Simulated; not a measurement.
# LuNiC2 (Amm2): notebook

One crystal, LuNiC2, is run at these levels: PBEsol; tasks: single point.

All numbers are computed with an electronic-structure code; they aren't measurements. Logs are shortened: lines on timing, memory, paths and dates and some standing lists are left out, and cuts for length are marked.

### Step 1. Starting point

It takes space group Amm2 (No. 38, orthorhombic). Conventional cell: a = 3.448 Å, b = 4.457 Å, c = 5.914 Å, α = 90.00°, β = 90.00°, γ = 90.00°. Around Lu (site symmetry mm2) lie 8 C at 2.56 to 2.60 Å and 6 Ni at 2.88 to 2.89 Å. Ni (site symmetry mm2) is surrounded by 4 C at 1.91 to 1.96 Å. Around C (site symmetry m) lie 1 C at 1.37 Å.

The cell is a database's computed one.

### Step 2. Single point, PBEsol, collinear spin, program default start

input.yaml reads:

```yaml
crystal:
  lattice:
    - [3.44770319, 0.0, 0.0]
    - [0.0, 2.22836484, 2.95699915]
    - [0.0, -2.22836484, 2.95699915]
  atoms:
    - { symbol: Lu, position: [0.0, 0.99823287, 0.99823287] }
    - { symbol: Ni, position: [0.5, 0.38890523, 0.38890523] }
    - { symbol: C, position: [0.5, 0.54479085, 0.85307206] }
    - { symbol: C, position: [0.5, 0.85307206, 0.54479085] }
hamiltonian:
  xc: pbesol
  pseudopotentials: { kind: paw }
magnetization:
  spin_polarized: true
  initial_magnetization: 0.0
  spin_locking: { lock_magnetization: hard }
kpoints:
  mp_grid: { grid: [7, 6, 6] }
scf:
  occupations: { method: fermi_dirac, width: 0.05 }
  lower_state_search: "off"
output:
  forces: true
  stress: true
  eigenvalues: true
```

Potentials or basis: built-in PAW.

Launch:

```console
$ dft run input.yaml --threads 2 --pin off --max-ram 5632MiB --backend cpu --events-out ev --progress --plain --runs-dir out
```

Log:

```text
Warning: output.stress: scf.convergence.dr2_threshold = 1e-7 eV (the SCF's general default) is looser than the 4e-10 eV advised for a printed stress (1e-10 eV for each atom of the cell: 4). What an SCF threshold leaves in a stress goes as its square root, and in the free energy as the threshold itself, and one threshold admits the most on a small cell: of the crystals measured, under no hybrid functional and no lock of the moments, on runs that ended without the residual-converged pass, on stresses that held no estimate of that error, the worst erred by over 100 MPa in a component at 1e-7 eV an atom and by under 5 at 1e-10. Set scf.convergence.dr2_threshold to 4e-10 eV or tighter. The threshold is an SCF's pass mark: one that does not reach it within its budget of iterations ends unconverged, or closes short of it on a stop that the run arms, and scf.convergence.dr2_threshold's page says what that costs each kind of run
Warning: RAYON_NUM_THREADS=2 ignored (pool sized by the plan → 2); use --threads N
Engine: dft, x86_64-unknown-linux-gnu
Pseudopotentials: kind: paw
Pseudopotential: Lu, paw, valence charge 25, recommended cutoff 420 eV (normal), Lu.paw
Pseudopotential: Ni, paw, valence charge 18, recommended cutoff 420 eV (normal), Ni.paw
Pseudopotential: C, paw, valence charge 4, recommended cutoff 420 eV (normal), C.paw
Functional definition: PBEsol
  exchange = pbesol_x
  correlation = pbesol_c
Crystal: 4 atoms, lattice volume = 45.436 Å³
Basis set: ecut = 420 eV, 893 PW (Γ), exchange–correlation on 48×50×50 points (8 copies of the dense FFT grid, shifted against one another)
Bands: 31, of which v1, the nominal top of the filled ones, is band 26 counted from 1 (25 counted from 0)
Symmetry: 4 space group operations
Space group: Amm2 (ITA 38), of the structure as read, at distance tolerance 3.6e-5 Å
k-points: 52 of 252 (time reversal used)
Non-local potential: Lu, projectors of the file, l = 0: 3, l = 1: 2, l = 2: 2, l = 3: 3
Non-local potential: Ni, projectors of the file, l = 0: 3, l = 1: 2, l = 2: 3, l = 3: 1
Non-local potential: C, projectors of the file, l = 0: 2, l = 1: 2, l = 2: 1
PAW form: soft (Blöchl's): semilocal exchange-correlation on the pseudo side does not see the compensation charge
PAW frozen core: Lu, regenerated for the run's functional, and the local potential with it (the file was generated under x = pbe(κ = 0.804, μ = 0.2195149727645171), c = pbe(β = 0.06672455060314922))
PAW frozen core: Ni, regenerated for the run's functional, and the local potential with it (the file was generated under x = pbe(κ = 0.804, μ = 0.2195149727645171), c = pbe(β = 0.06672455060314922))
PAW frozen core: C, regenerated for the run's functional, and the local potential with it (the file was generated under x = pbe(κ = 0.804, μ = 0.2195149727645171), c = pbe(β = 0.06672455060314922))
PAW one-centre angular grid: Lu, 590 points (default); XC on 64 Gauss nodes
PAW one-centre angular grid: Ni, 590 points (default); XC on 64 Gauss nodes
PAW one-centre angular grid: C, 110 points (default); XC on 64 Gauss nodes
Initial density: superposition of atomic densities (chi_scale 0.1, normalization cell, long waves kept (reshape's long-wave potential 0.00 eV rms))
Initial wavefunctions: pseudopotential atomic-orbital guess
Functional: x = pbesol(κ = 0.804, μ = 0.12345679012345678), c = pbesol(β = 0.046)
SCF iter   1: F=—  HF=-20912.202547 eV  |F-HF|=—  |Δ(HF+E_count)|=         —  Δρ=7.31e-2 (↑7.31e-2 ↓7.31e-2)  dr2=6.46e0  dr2_m=0.00e0  M=0.000 μB ∫|m|=0.000 μB  β_m=0.30  ethr=3.10e-3  ⟨swp⟩=5.3  Hψ=7797  notcnv=0
preconditioner: auto → none  [insulator: Δε(μ)=0.125 eV  Ē_g=12.382 eV  σ=0.050 eV  W_gap=0.55  n_scr=16 (ndim 8)  ℏωp=35.3 eV  f_vac=0.000  D(μ)=0.88/eV (n_scr^D=6)  ε∞_Penn≈9.1]
SCF iter   2: F=—  HF=-20913.196642 eV  |F-HF|=—  |Δ(HF+E_count)|=   9.94e-1  Δρ=9.94e-2 (↑9.94e-2 ↓9.94e-2)  dr2=1.36e1  dr2_m=0.00e0  M=0.000 μB ∫|m|=0.000 μB  β_m=0.17  ethr=3.10e-3  ⟨swp⟩=4.4  Hψ=4529  notcnv=0  defer=30
preconditioner: auto → Kerker (q_TF=auto, 2.781 Å⁻¹)  [metal: Δε(μ)=0.069 eV  Ē_g=12.275 eV  σ=0.050 eV  W_gap=0.33  n_scr=16 (ndim 8)  ℏωp=35.3 eV  f_vac=0.000  D(μ)=1.29/eV (n_scr^D=8)]
spin=Collinear: Kerker preconditioning applied to the charge; magnetization (m = ρ↑ − ρ↓) channel mixes plain (no charge-response kernel on spin).
SCF iter   3: F=—  HF=-20911.636792 eV  |F-HF|=—  |Δ(HF+E_count)|=    1.56e0  Δρ=3.67e-2 (↑3.67e-2 ↓3.67e-2)  dr2=2.00e0  dr2_m=0.00e0  M=0.000 μB ∫|m|=0.000 μB  β_m=0.27  ethr=3.10e-3  ⟨swp⟩=3.2  Hψ=3597  notcnv=0  defer=41
SCF iter   4: F=—  HF=-20911.448898 eV  |F-HF|=—  |Δ(HF+E_count)|=   1.88e-1  Δρ=1.68e-2 (↑1.68e-2 ↓1.68e-2)  dr2=3.59e-1  dr2_m=0.00e0  M=0.000 μB ∫|m|=0.000 μB  β_m=0.44  ethr=3.10e-3  ⟨swp⟩=2.6  Hψ=2487  notcnv=0  defer=37
SCF iter   5: F=—  HF=-20911.438192 eV  |F-HF|=—  |Δ(HF+E_count)|=   1.07e-2  Δρ=2.60e-2 (↑2.60e-2 ↓2.60e-2)  dr2=9.81e-1  dr2_m=0.00e0  M=0.000 μB ∫|m|=0.000 μB  β_m=0.52  ethr=7.04e-4  ⟨swp⟩=3.1  Hψ=3733  notcnv=0  defer=36  recentre
SCF iter   6: F=—  HF=-20911.362144 eV  |F-HF|=—  |Δ(HF+E_count)|=   7.60e-2  Δρ=9.47e-3 (↑9.47e-3 ↓9.47e-3)  dr2=1.32e-1  dr2_m=0.00e0  M=0.000 μB ∫|m|=0.000 μB  β_m=0.62  ethr=7.04e-4  ⟨swp⟩=2.9  Hψ=2784  notcnv=0  defer=36
SCF iter   7: F=—  HF=-20911.366283 eV  |F-HF|=—  |Δ(HF+E_count)|=   4.14e-3  Δρ=1.03e-2 (↑1.03e-2 ↓1.03e-2)  dr2=1.66e-1  dr2_m=0.00e0  M=0.000 μB ∫|m|=0.000 μB  β_m=0.81  ethr=2.59e-4  ⟨swp⟩=3.1  Hψ=3388  notcnv=0  defer=37
SCF iter   8: F=—  HF=-20911.354163 eV  |F-HF|=—  |Δ(HF+E_count)|=   1.21e-2  Δρ=5.94e-3 (↑5.94e-3 ↓5.94e-3)  dr2=5.70e-2  dr2_m=0.00e0  M=0.000 μB ∫|m|=0.000 μB  β_m=0.76  ethr=2.59e-4  ⟨swp⟩=2.1  Hψ=1890  notcnv=0  defer=37
SCF iter   9: F=—  HF=-20911.348831 eV  |F-HF|=—  |Δ(HF+E_count)|=   5.33e-3  Δρ=1.66e-3 (↑1.66e-3 ↓1.66e-3)  dr2=4.82e-3  dr2_m=0.00e0  M=0.000 μB ∫|m|=0.000 μB  β_m=0.69  ethr=1.12e-4  ⟨swp⟩=2.0  Hψ=2001  notcnv=0  defer=37
SCF iter  10: F=—  HF=-20911.348411 eV  |F-HF|=—  |Δ(HF+E_count)|=   4.20e-4  Δρ=1.52e-4 (↑1.52e-4 ↓1.52e-4)  dr2=4.77e-5  dr2_m=0.00e0  M=0.000 μB ∫|m|=0.000 μB  β_m=0.76  ethr=9.45e-6  ⟨swp⟩=1.9  Hψ=2596  notcnv=0  defer=37
SCF iter  11: F=—  HF=-20911.348418 eV  |F-HF|=—  |Δ(HF+E_count)|=   7.15e-6  Δρ=1.16e-4 (↑1.16e-4 ↓1.16e-4)  dr2=1.89e-5  dr2_m=0.00e0  M=0.000 μB ∫|m|=0.000 μB  β_m=0.82  ethr=9.36e-8  ⟨swp⟩=2.4  Hψ=3053  notcnv=0  defer=37
SCF iter  12: F=—  HF=-20911.348417 eV  |F-HF|=—  |Δ(HF+E_count)|=   1.37e-6  Δρ=5.59e-5 (↑5.59e-5 ↓5.59e-5)  dr2=4.41e-6  dr2_m=0.00e0  M=0.000 μB ∫|m|=0.000 μB  β_m=0.66  ethr=3.71e-8  ⟨swp⟩=2.0  Hψ=2168  notcnv=0  defer=37
SCF iter  13: F=—  HF=-20911.348417 eV  |F-HF|=—  |Δ(HF+E_count)|=   4.35e-7  Δρ=1.49e-5 (↑1.49e-5 ↓1.49e-5)  dr2=3.44e-7  dr2_m=0.00e0  M=0.000 μB ∫|m|=0.000 μB  β_m=0.83  ethr=8.65e-9  ⟨swp⟩=2.0  Hψ=2100  notcnv=0  defer=37
SCF iter  14: F=-20911.348417 eV  HF=-20911.348417 eV  |F-HF|=2.23e-8  |Δ(HF+E_count)|=   1.99e-8  Δρ=1.49e-6 (↑1.49e-6 ↓1.49e-6)  dr2=4.83e-9  dr2_m=0.00e0  M=0.000 μB ∫|m|=0.000 μB  ethr=1.96e-10  ⟨swp⟩=11.5  Hψ=9964  notcnv=0
SCF 1 converged in 14 iterations: F = -20911.348417 eV  dr2 = 4.83e-9
SCF converged after 14 iterations
Stability checked in part: among states of this total moment the steps that led to this state did not find it unstable. No probe was made; neither looks for a lower state of another moment (fixed_total_moment; see scf.lower_state_search)
Magnetization: 0.0000 μB (25.5000 up, 25.5000 down)
Absolute magnetization: 0.0000 μB (∫|ρ↑−ρ↓|)
Spin contamination: 0.0000 ħ² per cell (⟨S²⟩ above its minimum at these occupations)
Per-site moments (μB) at R_I (Å): [(0.0, 1.0578613314700311), (0.0, 0.7868032991632538), (0.0, 0.5667444825872413), (0.0, 0.5667444825872413)]
Free energy (F): -20911.348417 eV
Harris-Foulkes:  -20911.348417 eV  (|F-HF|=2.23e-8)
Internal energy: -20911.341695 eV  (E = F + TS)
E sigma→0 (E₀):  -20911.345056 eV
Entropy (-TS):   -0.006721 eV (-1.680 meV/atom)
Fermi energy:    16.841143 (↑ 16.841143, ↓ 16.841143) eV
--- Per-component energies (eV) ---
  E_band       = -189.766971
  E_kinetic    = 883.858322
  E_local      = -10315.125458  (includes V_loc(G=0)·N_el)
  E_nonlocal   = 1267.476472
  E_hartree    = 4322.345544
  E_xc         = -399.521851
  E_vxc        = -489.712724  (∫ρ·V_xc dr)
  E_paw        = -9037.015034  (= ΣΔE_a)
  E_vpaw       = -180.951404  (= ΣTr[D̂ρ^β])
  E_aug_tail   = 0.000570  (compensation charges beyond the density's cutoff)
  E_ewald      = -7634.791918
  E_core_change = 1.431658  (= ΣΔE_core)
  E_smearing   = -0.006721  (= −TS)
  E_closure    = 0.000000  (closes the sum)
  Σ components = -20911.348417   (vs F -20911.348417, Δ=0.00e0)
--- Forces (eV/Å), atoms counted from 1 ---
  atom   1  Lu     0.00000000    -0.00000000     0.02103974
  atom   2  Ni     0.00000000     0.00000000    -0.06011227
  atom   3  C      0.00000000    -0.13750288     0.01952161
  atom   4  C      0.00000000     0.13750288     0.01952161
  max |Σ_I F_I| component: 2.93e-5 eV/Å
--- Stress (GPa, compression-positive) ---
       -2.900118       0.000000      -0.000000
        0.000000      -1.330029      -0.000000
       -0.000000      -0.000000      -2.942383
  P = ⅓ Tr σ = -2.3908 GPa (-23.908 kbar)
--- Band table (eV; the first three rows and the last of 104) ---
  k-point 0 ↑: bands = ["-86.9986", "-47.7591", "-47.6974", "-47.1841", "-39.2560", "-9.9866", "-9.9232", "-9.9006", "0.5687", "8.1132", "9.5510", "11.0297", "11.7414", "11.8698", "11.8943", "11.9538", "11.9795", "12.0144", "12.2237", "13.0374", "13.1114", "14.0938", "14.4532", "14.6031", "15.4603", "17.1778", "17.3334", "18.9990", "20.8000", "20.9754", "21.3833"]
  k-point 1 ↑: bands = ["-86.9986", "-47.7592", "-47.6975", "-47.1840", "-39.2549", "-9.9817", "-9.9630", "-9.9095", "0.7395", "7.7017", "9.7906", "11.2559", "11.7024", "11.8603", "11.9098", "11.9533", "11.9801", "12.0127", "12.2699", "12.8229", "13.2731", "13.9756", "14.1613", "14.4733", "15.2143", "17.1549", "18.0396", "18.8930", "20.7630", "20.9201", "21.5544"]
  k-point 2 ↑: bands = ["-86.9986", "-47.7594", "-47.6977", "-47.1840", "-39.2526", "-10.0588", "-9.9720", "-9.9090", "1.1094", "7.0352", "10.2425", "11.5048", "11.6078", "11.8492", "11.9431", "11.9524", "11.9885", "12.0108", "12.2477", "12.4720", "13.1067", "13.6106", "14.1939", "14.6245", "15.0330", "17.0859", "18.5772", "18.9888", "20.9221", "21.0237", "21.8605"]
  k-point 51 ↓: bands = ["-86.9985", "-47.7594", "-47.6981", "-47.1857", "-39.2369", "-10.2702", "-10.0464", "-9.9808", "1.5657", "8.3514", "9.1201", "10.7638", "11.1880", "11.9210", "11.9437", "11.9538", "11.9562", "11.9615", "11.9897", "12.0195", "12.8457", "13.4204", "14.4788", "14.8162", "15.2716", "16.2115", "18.5379", "21.0284", "22.5555", "22.5961", "23.0681"]
```

It took 2.2 s on 2 threads of AMD EPYC 9R45 (Zen 5), shared host; peak memory 0.49 GiB.

What came out:

| Quantity | Value |
| --- | --- |
| Free energy | -20911.3484 eV |
| Pressure | -2.4 GPa |
| Largest force | 0.139 eV/Å |
| Net moment | 0.00 μB per cell |
| Absolute moment | 0.00 μB per cell |

Forces in eV/Å, atoms in the order of the input:
```
Lu   0.000  0.000  0.021
Ni   0.000  0.000 -0.060
C    0.000 -0.138  0.020
C    0.000  0.138  0.020
```

Caveat: spin-orbit coupling is left out, which moves the levels of the heavy elements; the total moment is fixed, so each spin has its own Fermi level; the PAW data sets come from PBE, with cores solved anew for the run's functional, which leaves a small shift of forces and pressure; the thresholds are loose for stress.

### Step 3. Single point, PBEsol, collinear spin, ferromagnetic start

Changes to input.yaml since step 2:

```diff
@@ -7,3 +7,3 @@
     - { symbol: Lu, position: [0.0, 0.99823287, 0.99823287] }
-    - { symbol: Ni, position: [0.5, 0.38890523, 0.38890523] }
+    - { symbol: Ni, position: [0.5, 0.38890523, 0.38890523], spin: 0.2 }
     - { symbol: C, position: [0.5, 0.54479085, 0.85307206] }
@@ -15,3 +15,3 @@
   spin_polarized: true
-  initial_magnetization: 0.0
+  initial_magnetization: 0.2
   spin_locking: { lock_magnetization: hard }
@@ -26 +26,5 @@
   eigenvalues: true
+  write_density: true
+  write_potential: true
+  elf: true
+  volumetric_format: npy
```

Potentials or basis: built-in PAW.

Launch:

```console
$ dft run input.yaml --threads 2 --pin off --max-ram 5632MiB --backend cpu --events-out ev --progress --plain --runs-dir out
```

Log:

```text
Warning: output.stress: scf.convergence.dr2_threshold = 1e-7 eV (the SCF's general default) is looser than the 4e-10 eV advised for a printed stress (1e-10 eV for each atom of the cell: 4). What an SCF threshold leaves in a stress goes as its square root, and in the free energy as the threshold itself, and one threshold admits the most on a small cell: of the crystals measured, under no hybrid functional and no lock of the moments, on runs that ended without the residual-converged pass, on stresses that held no estimate of that error, the worst erred by over 100 MPa in a component at 1e-7 eV an atom and by under 5 at 1e-10. Set scf.convergence.dr2_threshold to 4e-10 eV or tighter. The threshold is an SCF's pass mark: one that does not reach it within its budget of iterations ends unconverged, or closes short of it on a stop that the run arms, and scf.convergence.dr2_threshold's page says what that costs each kind of run
Warning: RAYON_NUM_THREADS=2 ignored (pool sized by the plan → 2); use --threads N
[... 1 set-up line as earlier in the session ...]
[... 86 lines left out ...]
  k-point 1 ↑: bands = ["-87.0444", "-47.7992", "-47.7352", "-47.2407", "-39.2552", "-9.9787", "-9.9723", "-9.9183", "0.7273", "7.6827", "9.7775", "11.2515", "11.6997", "11.8645", "11.9130", "11.9577", "11.9809", "12.0140", "12.2702", "12.8024", "13.2329", "13.9586", "14.1174", "14.4372", "15.1932", "17.1205", "18.0117", "18.8604", "20.7401", "20.9070", "21.5198"]
  k-point 2 ↑: bands = ["-87.0444", "-47.7994", "-47.7355", "-47.2406", "-39.2529", "-10.0684", "-9.9690", "-9.9179", "1.0977", "7.0197", "10.2280", "11.5005", "11.5982", "11.8517", "11.9472", "11.9569", "11.9895", "12.0117", "12.2421", "12.4571", "13.0950", "13.5700", "14.1543", "14.5855", "15.0138", "17.0494", "18.5432", "18.9621", "20.9084", "21.0007", "21.8277"]
  k-point 51 ↓: bands = ["-86.9414", "-47.6994", "-47.6295", "-47.1492", "-39.2226", "-10.2481", "-10.0272", "-9.9670", "1.5782", "8.3759", "9.1340", "10.7904", "11.2119", "11.9319", "11.9528", "11.9640", "11.9653", "11.9693", "11.9976", "12.0265", "12.9069", "13.4576", "14.5153", "14.8465", "15.3087", "16.2315", "18.5806", "21.0562", "22.5897", "22.6285", "23.0940"]
```

rho_z.tsv:

```text
# z_ang	rho[e/angstrom^3]	rho_spin[e/angstrom^3]
# format = dft-planar-average/11
# lattice	3.447703190	0.000000000	0.000000000
# lattice	0.000000000	2.228364840	2.956999150
# lattice	0.000000000	-2.228364840	2.956999150
# sites	4
# site	71	0.000000000	0.000000000	5.903547496
# site	28	1.723851595	0.000000000	2.299984869
# site	6	1.723851595	-0.686963009	4.133479437
# site	6	1.723851595	0.686963009	4.133479437
0.000000	2.390141e0	3.685666e-3
0.148105	2.118589e0	3.106808e-3
0.296210	1.569495e0	2.504606e-3
0.444315	1.022399e0	2.116499e-3
0.592420	6.482697e-1	2.029235e-3
0.740526	4.872285e-1	2.292273e-3
[... 17 lines left out ...]
3.406418	1.736202e0	4.209186e-3
3.554523	2.221550e0	4.036581e-3
```

v_z.tsv:

```text
# z_ang	v_es[eV]	v_tot_up[eV]	v_tot_dn[eV]
# format = dft-planar-average/11
# xc	pbesol
# density_cutoff_ev	1680
# datasets	Lu=:simpson_from_first_knot:soft:shift=-1045822	Ni=:simpson_from_first_knot:soft:shift=-1124341	C=:simpson_from_first_knot:soft:shift=-124771
# lattice	3.447703190	0.000000000	0.000000000
# lattice	0.000000000	2.228364840	2.956999150
# lattice	0.000000000	-2.228364840	2.956999150
# sites	4
# site	71	0.000000000	0.000000000	5.903547496
# site	28	1.723851595	0.000000000	2.299984869
# site	6	1.723851595	-0.686963009	4.133479437
# site	6	1.723851595	0.686963009	4.133479437
0.000000	1.056065e0	-1.254280e1	-1.247625e1
0.148105	2.618431e0	-1.062869e1	-1.056963e1
0.296210	4.467188e0	-8.279552e0	-8.231458e0
0.444315	6.515496e0	-5.686549e0	-5.649226e0
0.592420	8.283001e0	-3.396049e0	-3.364778e0
0.740526	9.296922e0	-2.061456e0	-2.032365e0
[... 17 lines left out ...]
3.406418	-5.423380e-2	-1.364701e1	-1.357895e1
3.554523	3.168246e-2	-1.368903e1	-1.361952e1
```

Wall time 5.2 s (2 threads of AMD EPYC 9R45 (Zen 5), shared host); peak memory 0.52 GiB.

What came out:

```yaml
Free_energy: -20911.3287 eV
Pressure: -2.3 GPa
Largest_force: 0.147 eV/Å
Net_moment: 0.20 μB per cell
Absolute_moment: 0.20 μB per cell
Site_moments: Lu +0.03; Ni +0.08; C +0.01 μB
```

Forces in eV/Å, atoms in the order of the input:
```
Lu   0.000  0.000  0.071
Ni   0.000  0.000 -0.060
C    0.000 -0.147 -0.005
C    0.000  0.147 -0.005
```

Caveat: spin-orbit coupling is left out, which moves the levels of the heavy elements; the total moment is fixed, so each spin has its own Fermi level; the PAW data sets come from PBE, with cores solved anew for the run's functional, which leaves a small shift of forces and pressure; the thresholds are loose for stress.

[end of part 1 of 2]
